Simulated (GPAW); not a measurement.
# GaSe (R3m) in GPAW: single point with PBE

Aim: the single point of GaSe with PBE.

Everything below comes from runs of GPAW 26.7.0. Logs are shortened: lines on timing, memory, paths and dates and some standing lists are left out, and cuts for length are marked. The log counts tension as positive stress, the text compression.

### Step 1. Starting point

It takes space group R3m (No. 160, trigonal). The conventional cell has a = 3.774 Å, b = 3.774 Å, c = 26.114 Å, α = 90.00°, β = 90.00°, γ = 120.00°. Around Se (site symmetry 3m) lie 3 Ga at 2.47 Å. Around Se (site symmetry 3m) lie 3 Ga at 2.47 Å. Around Ga (site symmetry 3m) lie 1 Ga at 2.44 Å and 3 Se at 2.47 Å. Ga (site symmetry 3m) is surrounded by 1 Ga at 2.44 Å and 3 Se at 2.47 Å.

Measurements of this composition are mostly on another form, of space group No. 187.

### Step 2. Single point, PBE

run.py reads:

```python
from ase import Atoms
from ase.dft.bandgap import bandgap
from ase.io import write
from ase.units import GPa
from gpaw import GPAW, PW

atoms = Atoms(['Se', 'Se', 'Ga', 'Ga'],
              cell=[[1.8870902652, 1.0895120726, 8.7046986292],
                    [-1.8870902652, 1.0895120726, 8.7046986292],
                    [0.0, -2.1790241452, 8.7046986292]],
              scaled_positions=[[0.57597467, 0.57597467, 0.57597467],
                                [0.75767237, 0.75767237, 0.75767237],
                                [0.95353952, 0.95353952, 0.95353952],
                                [0.04681344, 0.04681344, 0.04681344]],
              pbc=True)

calc = GPAW(mode=PW(450),
            xc='PBE',
            kpts={'size': (7, 7, 7), 'gamma': True},
            occupations={'name': 'fermi-dirac', 'width': 0.05},
            nbands=20,
            maxiter=120,
            txt='gpaw.txt')
atoms.calc = calc
energy = atoms.get_potential_energy()
forces = atoms.get_forces()
stress = atoms.get_stress()
calc.write('gs.gpw')
write('result.traj', atoms)
print(f'Energy: {energy:.6f} eV')
print('Forces (eV/A):')
print(forces.round(4))
print('Stress (GPa):', (stress / GPa).round(3))
print('Fermi level:', round(calc.get_fermi_level(), 4), 'eV')
print(f'Gap: {bandgap(calc)[0]:.4f} eV, direct: {bandgap(calc, direct=True)[0]:.4f} eV')
```

Potentials or basis: GPAW PAW data sets (gpaw-data 1.2.1), pw.

Run with:

```console
$ OMP_NUM_THREADS=1 python run.py
```

gpaw.txt:

```text
__  _  _
 | _ |_)|_||  |
 |__||  | ||/\| - 26.7.0

Input parameters:
  mode=PW(ecut=450.00000000000006),
  kpts=MonkhorstPack(size=(7, 7, 7), gamma=True),
  maxiter=120,
  nbands=20,
  occupations=Occupations(name='fermi-dirac', width=0.05),
  xc=XC(name='PBE')

Diagonalizing LCAO Hamiltonian
Converting LCAO to pw mode

       Ga

       Se

       Se

       Ga

Atoms  # Å, Bohr magnetons
|   | symbol |         x |        y |         z |    initial magnetic moments |
|---|--------|-----------|----------|-----------|-----------------------------|
| 0 |     Se |  0.000000 | 0.000000 | 15.041058 | ( 0.0000,  0.0000,  0.0000) |
| 1 |     Se | -0.000000 | 0.000000 | 19.785929 | ( 0.0000,  0.0000,  0.0000) |
| 2 |     Ga |  0.000000 | 0.000000 | 24.900822 | ( 0.0000,  0.0000,  0.0000) |
| 3 |     Ga | -0.000000 | 0.000000 |  1.222491 | ( 0.0000,  0.0000,  0.0000) |

Unit cell  # Å
| periodic |         x |         y |        z |  lengths |    angles |
|----------|-----------|-----------|----------|----------|-----------|
|      yes |  1.887090 |  1.089512 | 8.704699 | 8.973289 | 24.279965 |
|      yes | -1.887090 |  1.089512 | 8.704699 | 8.973289 | 24.279965 |
|      yes |  0.000000 | -2.179024 | 8.704699 | 8.973289 | 24.279965 |

Number of symmetries: 6
Symmetry operations  # r_c * U_cc + t_c -> r_c
|   | kind |            matrix            |
|---|------|------------------------------|
| 0 |  E   |  1, 0, 0,  0, 1, 0,  0, 0, 1 |
| 1 |  σ   |  1, 0, 0,  0, 0, 1,  0, 1, 0 |
| 2 |  σ   |  0, 1, 0,  1, 0, 0,  0, 0, 1 |
| 3 |  C3  |  0, 1, 0,  0, 0, 1,  1, 0, 0 |
| 4 |  C3  |  0, 0, 1,  1, 0, 0,  0, 1, 0 |
| 5 |  σ   |  0, 0, 1,  0, 1, 0,  1, 0, 0 |

BZ-sampling:
  Number of BZ points: 343
  Number of IBZ points: 44

  Monkhorst-Pack size: [7, 7, 7]
  Monkhorst-Pack shift: [0, 0, 0]

K-points  # in reciprocal-cell coordinates
|     |                                coordinates |     weight |
|-----|--------------------------------------------|------------|
|   0 | (  0.00000000,   0.00000000,   0.00000000) | 0.00291545 |
|   1 | (  0.14285714,   0.00000000,  -0.14285714) | 0.01749271 |
|   2 | (  0.14285714,   0.00000000,   0.00000000) | 0.01749271 |
|   3 | (  0.14285714,   0.14285714,  -0.14285714) | 0.01749271 |
|   4 | (  0.14285714,   0.14285714,   0.00000000) | 0.01749271 |
|   5 | (  0.14285714,   0.14285714,   0.14285714) | 0.00583090 |
|   6 | (  0.28571429,  -0.14285714,  -0.14285714) | 0.01749271 |
|   7 | (  0.28571429,   0.00000000,  -0.28571429) | 0.01749271 |
|   8 | (  0.28571429,   0.00000000,  -0.14285714) | 0.03498542 |
|   9 | (  0.28571429,   0.00000000,   0.00000000) | 0.01749271 |
| ... |                                            |            |
|  43 | (  0.42857143,   0.42857143,   0.42857143) | 0.00583090 |

Plane wave coefficients: 2361
Cutoff: 450.00000000000006 eV

Spin-components: 1 (collinear spins)
Bands:           20
Projectors:      20
Spin-degeneracy: 2
Datatype:        complex128

Parallelization:
  kpt:    1
  domain: 1
  band:   1

Density:
  Valence electrons: 18.0
  Components: 1
  Grid points: [45 45 45]
  Charge: 0.0  # |e|

Potential:
  Grid points: [45 45 45]

species:
  Se:
    name:    Selenium
    Z:       34.0
    valence: 6
    core:    28
    charge:  0.0  # [|e|]
    compensation charges:
      type: gauss
      rc: 0.27  # [Å]
      lmax: 2
    cutoffs:
      filter: 1.77  # [Å]
      core: 2.67  # [Å]
    projectors
    | kind |    occ | energy [eV] | rcut [Å] |
    |------|--------|-------------|----------|
    |   4s |  2.000 |     -17.277 |    0.847 |
    |   4p |  4.000 |      -6.512 |    1.005 |
    |    s |        |       9.935 |    0.847 |
    |    p |        |      20.699 |    1.005 |
    |    d |        |       0.000 |    0.847 |

    Using partial waves for Se as LCAO basis

  Ga:
    name:    Gallium
    Z:       31.0
    valence: 3
    core:    28
    charge:  0.0  # [|e|]
    compensation charges:
      type: gauss
      rc: 0.37  # [Å]
      lmax: 2
    cutoffs:
      filter: 2.06  # [Å]
      core: 4.17  # [Å]
    projectors
    | kind |    occ | energy [eV] | rcut [Å] |
    |------|--------|-------------|----------|
    |   4s |  2.000 |      -8.945 |    1.164 |
    |   4p |  1.000 |      -2.580 |    1.164 |
    |    s |        |      18.266 |    1.164 |
    |    p |        |      24.631 |    1.164 |
    |    d |        |       0.000 |    1.164 |

    Using partial waves for Ga as LCAO basis

Reference energy: -237976.407319  # eV

eigensolver:
  PPCG
  Converge bands: occupied
  niter=2

density mixing:
  MSR1-Mixer
  Pratt-step length: 0.05
  Maximum mixing coefficient: 0.75
  Old densities: 10
  SVD Regularization: 0.005
  Good broyden scale: 1.0
  Trust region scale: 1.0
  Backstep threshold: 4.0
  History deletion threshold: 6.0
  Fourier metric: weight=20.0, sigma=0.015

occupation numbers:
  Fermi-Dirac:
    width: 0.0500  # eV

poisson solver:
  ecut: 3600.0000000000005  # eV

xc functional:
  name: PBE with 2 nearest neighbor stencil

convergence criteria:
- Maximum [total energy] change in last 3 cyles: 0.0005 eV / valence electron
- Maximum integral of absolute [dens]ity change: 0.0001 electrons / valence electron
- Maximum integral of absolute [eigenst]ate change: 4e-08 eV^2 / valence electron
maximum number of iterations: 120

SCF iterations
|iter     | |      energy | eigst |  dens |
|---------|-|-------------|-------|-------|
|iter:   1| |  -15.294061 | -0.50 |       |
|iter:   2| |  -15.269101 | -2.39 | -0.98 |
|iter:   3| |  -15.200237 | -2.20 | -1.01 |
|iter:   4| |  -15.197507 | -2.37 | -1.45 |
|iter:   5| |  -15.139565 | -3.03 | -1.54 |
|iter:   6| |  -15.140015 | -4.71 | -2.27 |
|iter:   7| |  -15.140084c| -5.69 | -2.83 |
|iter:   8| |  -15.140088c| -6.84 | -3.52 |
|iter:   9| |  -15.140088c| -7.98c| -4.14c|

Converged in 9 steps
Energy contributions relative to reference atoms: (reference = -237976.407319)

Energy contributions:
  Kinetic:          42.426195
  Coulomb:         -38.241664
  Zero:             -0.049172
  External:          0.000000
  Xc:              -19.275447
  Entropy:          -0.000000
  Spinorbit:         0.000000
  ----------------------------
  Free energy:     -15.140088
  Extrapolated:    -15.140088

dipole moment: (-0.000000, 0.000000, 20.315969)  # |e|*Ang

Fermi level: 4.151
Eigenvalues  # (at kpt = [0.000, 0.000, 0.000])
| band index |      eig [eV] | occ [0-2] |
|------------|---------------|-----------|
|          0 |       -10.349 |     2.000 |
|          1 |       -10.145 |     2.000 |
|          2 |        -3.076 |     2.000 |
|          3 |        -0.056 |     2.000 |
|          4 |         2.394 |     2.000 |
|          5 |         2.394 |     2.000 |
[... 9 lines left out ...]
|         15 |        10.131 |     0.000 |
|         16 |        10.380 |     0.000 |
|        ... |               |           |
|         19 |        13.096 |     0.000 |

Gap: 1.455 eV
Transition (v -> c):
  (s=0, k=43, n=8, [0.43, 0.43, 0.43]) -> (s=0, k=43, n=9, [0.43, 0.43, 0.43])
No difference between direct/indirect transitions

Forces  # eV/Ang
|       x |        y |        z |
|---------|----------|----------|
| 0.00000 | -0.00000 | -0.38046 |  # Se   0
| 0.00000 |  0.00000 |  0.38857 |  # Se   1
| 0.00000 |  0.00000 |  0.11070 |  # Ga   2
| 0.00000 | -0.00000 | -0.11804 |  # Ga   3

Stress tensor  # eV/Ang^3
|         x |         y |         z |
|-----------|-----------|-----------|
| -0.015046 |  0.000000 | -0.000000 |
|  0.000000 | -0.015046 | -0.000000 |
| -0.000000 | -0.000000 | -0.014994 |

# Writing to gs.gpw (mode='')
```

Wall time 2.6 min (1 thread of Arm Neoverse V1, shared host); peak memory 0.29 GiB.

Results:

- Free energy: -15.1401 eV
- Pressure: 2.4 GPa
- Largest force: 0.389 eV/Å
- Band gap on the k mesh: 1.45 eV, direct

Forces in eV/Å, atoms in the order of the input:
```
Se   0.000  0.000 -0.380
Se   0.000  0.000  0.389
Ga   0.000  0.000  0.111
Ga   0.000  0.000 -0.118
```

Caveat: the cutoff is short for stress and forces, so pressures can be off by a GPa or more; an odd mesh through Γ misses points on the zone boundary, where band edges often lie; the program warned that so skewed a cell can give wrong results.
